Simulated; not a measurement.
The system is Fe2O3 (Hematite).

```xyz
10
Lattice="2.5190 1.4543 4.5907 -2.5190 1.4543 4.5907 0.0000 -2.9087 4.5907" Properties=species:S:1:pos:R:3 pbc="T T T"
Fe    0.0000    0.0000    4.8932
Fe    0.0000    0.0000    1.9928
Fe    0.0000    0.0000    8.8788
Fe    0.0000    0.0000   11.7792
O     0.7706   -1.5740    8.0337
O    -1.7484    0.1197    8.0337
O     0.9779    1.4543    8.0337
O    -0.7706    1.5740    5.7383
O     1.7484   -0.1197    5.7383
O    -0.9779   -1.4543    5.7383
```

Base run:

- Program: an electronic-structure code
- Functional: HSE06
- Potentials or basis: built-in PAW
- Cutoff: 420 eV
- Density cutoff: 1680 eV
- k mesh: 4 × 4 × 4
- Occupations: fermi-dirac, width 0.05 eV
- Spin: collinear spin, ferromagnetic start
- Starting moments: [3.0, 3.0, 3.0, 3.0, 0.0, 0.0, 0.0, 0.0, 0.0, 0.0] μB

Its results: band gap on the k mesh 2.26 eV, indirect (least direct gap 2.56 eV); net moment 20.00 μB per cell; site moments Fe +4.02; O +0.39 μB; largest force 0.168 eV/Å.

The run is repeated on the same cell with these changes: functional from HSE06 to PBE0. What comes out?

Band gap on the k mesh 3.02 eV, indirect (least direct gap 3.33 eV); net moment 20.00 μB per cell; site moments Fe +4.02; O +0.39 μB; largest force 0.153 eV/Å.

Caveats: the magnetic or orbital state may not be the lowest; only a ferromagnetic start was run, and an antiferromagnetic order may lie lower in energy; the PAW data sets come from PBE, with cores solved anew for the run's functional, which leaves a small shift of forces and pressure.

A k mesh can miss the band edges.

Not every run made on this cell is shown here.

Wall times with 10 atoms in the input: HSE06 single point, 53 s; PBE0 single point, 84 s. They ran on one NVIDIA H100 GPU, with 2 threads of AMD EPYC 7R13 (Zen 3). Each time covers all that its run computed. The hosts were shared with other jobs. The program was a development build.
